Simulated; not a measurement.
The structure is an experimental refinement, used without relaxation.

An input for EuAl$_{2}$Ge$_{2}$: DFT, PBE, PAW with the program's default frozen-core files, scalar-relativistic.

```yaml
crystal:
  lattice:
    - [4.2139995447, 0.0, 0.0]
    - [-2.1069997723, 3.6494306572, 0.0]
    - [0.0, 0.0, 7.32]
  atoms:
    - { symbol: Eu, position: [0.0, 0.0, 0.0], spin: 7.0 }
    - { symbol: Al, position: [0.3333333333, 0.6666666667, 0.6383] }
    - { symbol: Al, position: [0.6666666667, 0.3333333333, 0.3617] }
    - { symbol: Ge, position: [0.3333333333, 0.6666666667, 0.2684] }
    - { symbol: Ge, position: [0.6666666667, 0.3333333333, 0.7316] }
magnetization:
  spin_polarized: true
kpoints:
  mp_grid: { grid: [8, 8, 4] }
  band_path:
    path:
      - [0.0, 0.0, 0.0]
      - [0.5, 0.0, 0.0]
      - [0.3333333333, 0.3333333333, 0.0]
      - [0.0, 0.0, 0.0]
      - [0.0, 0.0, 0.5]
      - [0.5, 0.0, 0.5]
      - [0.3333333333, 0.3333333333, 0.5]
      - [0.0, 0.0, 0.5]
      - [0.5, 0.0, 0.5]
    npoints: 8
scf:
  occupations: { method: fermi_dirac, width: 0.03 }
hamiltonian:
  xc: pbe
  pseudopotentials: { kind: paw }
output:
  forces: true
  stress: true
  eigenvalues: true
  efg: { contact_densities: true }
  populations: true
  bader: true
  dos: { projected: true, de: 0.2, e_range: [-14, 8] }
```

Set-up and iterations as logged by the program (the results part is left out, to be predicted):

```
Eu: projections on atomic orbitals take those of the free atom [Kr 4d10] 4f7 5s2 5p6 5d0 6s2, of charge +0.00 (hamiltonian.pseudopotentials.projection_atoms); the dataset's partial waves leave at most 1.0e-3 of an orbital's norm unspanned inside its sphere
Engine: dft
Pseudopotentials: kind: paw
Pseudopotential: Eu, paw, valence charge 17, recommended cutoff 420 eV (normal)
Pseudopotential: Al, paw, valence charge 3, recommended cutoff 420 eV (normal)
Pseudopotential: Ge, paw, valence charge 14, recommended cutoff 420 eV (normal)
Functional definition: PBE
  parameter kappa = 0.804
  parameter beta = 0.06672455060314922
  exchange = pbe_x(kappa = kappa, mu = beta*pi^2/3)
  correlation = pbe_c(beta = beta)
Crystal: 5 atoms, lattice volume = 112.572 Å³
Basis set: ecut = 420 eV, 2203 PW (Γ), exchange–correlation on 60×60×100 points (8 copies of the dense FFT grid, shifted against one another)
Bands: 35, of which v1, the nominal top of the filled ones, is band 26 counted from 1 (25 counted from 0)
Symmetry: 12 space group operations
Space group: P-3m1 (ITA 164), of the structure as read, at distance tolerance 4.8e-5 Å
Magnetic group: BNS 164.85 (UNI 1315), of the structure as read, at distance tolerance 4.8e-5 Å
k-points: 35 of 256
Non-local potential: Eu, projectors of the file, l = 0: 3, l = 1: 2, l = 2: 2, l = 3: 3
Non-local potential: Al, projectors of the file, l = 0: 2, l = 1: 2, l = 2: 1
Non-local potential: Ge, projectors of the file, l = 0: 2, l = 1: 2, l = 2: 3, l = 3: 1
PAW form: soft (Blöchl's): semilocal exchange-correlation on the pseudo side does not see the compensation charge
PAW one-centre angular grid: Eu, 590 points (default); XC on 64 Gauss nodes
PAW one-centre angular grid: Al, 110 points (default); XC on 64 Gauss nodes
PAW one-centre angular grid: Ge, 590 points (default); XC on 64 Gauss nodes
Initial density: superposition of atomic densities (chi_scale 0.1, normalization cell)
Starting moments: Σ|m| = 7 μB on 1 of 5 sites
Initial wavefunctions: pseudopotential atomic-orbital guess
Functional: x = pbe(κ = 0.804, μ = 0.2195149727645171), c = pbe(β = 0.06672455060314922)
iter 1 solved again at ethr=2.88e-3 eV; its pass at ethr=3.10e-3 eV (dr2=1.47e0 eV) is discarded
SCF iter   1: F=—  HF=-18433.077332 eV  |F-HF|=—  |Δ(HF+E_count)|=         —  Δρ=2.67e-2 (↑2.67e-2 ↓1.92e-2)  dr2=1.47e0  dr2_m=3.05e-1  β_m=0.30  ethr=2.88e-3  ⟨swp⟩=1.0  Hψ=13483  notcnv=0
Mixer restart at iter 1: flushing history
SCF iter   2: F=—  HF=-18433.227947 eV  |F-HF|=—  |Δ(HF+E_count)|=   1.51e-1  Δρ=1.87e-2 (↑1.87e-2 ↓1.46e-2)  dr2=9.33e-1  dr2_m=1.40e-1  β_m=0.62  ethr=2.88e-3  ⟨swp⟩=2.2  Hψ=3285  notcnv=0
SCF iter   3: F=—  HF=-18433.448354 eV  |F-HF|=—  |Δ(HF+E_count)|=   2.20e-1  Δρ=1.23e-2 (↑1.23e-2 ↓3.65e-3)  dr2=2.65e-1  dr2_m=3.79e-2  β_m=0.59  ethr=1.83e-3  ⟨swp⟩=2.6  Hψ=3946  notcnv=0  defer=34
SCF iter   4: F=—  HF=-18433.565831 eV  |F-HF|=—  |Δ(HF+E_count)|=   1.17e-1  Δρ=4.45e-3 (↑4.45e-3 ↓2.23e-3)  dr2=8.06e-2  dr2_m=3.12e-3  β_m=0.79  ethr=5.20e-4  ⟨swp⟩=3.4  Hψ=5193  notcnv=0  defer=77
SCF iter   5: F=—  HF=-18433.609679 eV  |F-HF|=—  |Δ(HF+E_count)|=   4.38e-2  Δρ=1.15e-3 (↑1.15e-3 ↓8.49e-4)  dr2=8.41e-3  dr2_m=3.76e-4  β_m=0.88  ethr=1.58e-4  ⟨swp⟩=3.7  Hψ=5891  notcnv=0  defer=117
SCF iter   6: F=—  HF=-18433.609389 eV  |F-HF|=—  |Δ(HF+E_count)|=   2.89e-4  Δρ=6.19e-4 (↑6.19e-4 ↓4.36e-4)  dr2=1.16e-3  dr2_m=4.58e-5  β_m=0.89  ethr=1.65e-5  ⟨swp⟩=2.8  Hψ=5026  notcnv=0  defer=130
SCF iter   7: F=—  HF=-18433.609865 eV  |F-HF|=—  |Δ(HF+E_count)|=   4.76e-4  Δρ=3.86e-4 (↑3.86e-4 ↓2.55e-4)  dr2=4.53e-4  dr2_m=1.98e-5  β_m=0.82  ethr=2.27e-6  ⟨swp⟩=2.0  Hψ=4579  notcnv=0  defer=154
SCF iter   8: F=—  HF=-18433.609870 eV  |F-HF|=—  |Δ(HF+E_count)|=   5.30e-6  Δρ=1.87e-4 (↑1.87e-4 ↓9.19e-5)  dr2=1.15e-4  dr2_m=6.88e-6  β_m=0.91  ethr=8.87e-7  ⟨swp⟩=2.0  Hψ=4474  notcnv=0  defer=154
SCF iter   9: F=—  HF=-18433.609933 eV  |F-HF|=—  |Δ(HF+E_count)|=   6.32e-5  Δρ=8.30e-5 (↑8.30e-5 ↓3.47e-5)  dr2=1.97e-5  dr2_m=1.46e-6  β_m=0.95  ethr=2.26e-7  ⟨swp⟩=2.1  Hψ=3587  notcnv=0  defer=154
SCF iter  10: F=—  HF=-18433.610404 eV  |F-HF|=—  |Δ(HF+E_count)|=   4.71e-4  Δρ=9.27e-6 (↑9.27e-6 ↓8.44e-6)  dr2=6.38e-7  dr2_m=1.12e-8  β_m=0.98  ethr=3.86e-8  ⟨swp⟩=2.0  Hψ=4418  notcnv=0  defer=158
SCF iter  11: F=—  HF=-18433.610404 eV  |F-HF|=—  |Δ(HF+E_count)|=   3.95e-7  Δρ=7.36e-6 (↑7.36e-6 ↓2.67e-6)  dr2=1.72e-7  dr2_m=1.15e-8  β_m=0.99  ethr=1.25e-9  ⟨swp⟩=2.8  Hψ=4212  notcnv=0  defer=158
SCF iter  12: F=—  HF=-18433.610405 eV  |F-HF|=—  |Δ(HF+E_count)|=   8.02e-8  Δρ=2.12e-6 (↑2.12e-6 ↓8.40e-7)  dr2=9.90e-9  dr2_m=1.18e-9  β_m=0.99  ethr=3.37e-10  ⟨swp⟩=2.0  Hψ=4246  notcnv=0  defer=158
SCF iter  13: F=-18433.610405 eV  HF=-18433.610405 eV  |F-HF|=6.93e-9  |Δ(HF+E_count)|=   6.16e-9  Δρ=1.77e-6 (↑1.77e-6 ↓4.10e-7)  dr2=5.85e-9  dr2_m=7.55e-10  ethr=1.94e-11  ⟨swp⟩=8.3  Hψ=9571  notcnv=0
```

Semilocal functionals without a Hubbard term describe localised f shells poorly; where the shell is localised, the real material differs.

Q: What pressure will this run report?

A: 0.01 GPa (positive in compression).

Q: What moment will the cell end with?

A: 6.91 μB.

Q: How large will the largest force be?

A: 0.339 eV/Å.

Q: Is there a band gap?

A: None at this level of theory (metallic, semimetallic, or a small gap that the functional closes).

Run time: the run behind this (5 atoms in its input) took 39 s of wall time on 2 threads (processor not recorded). The program was a development build.
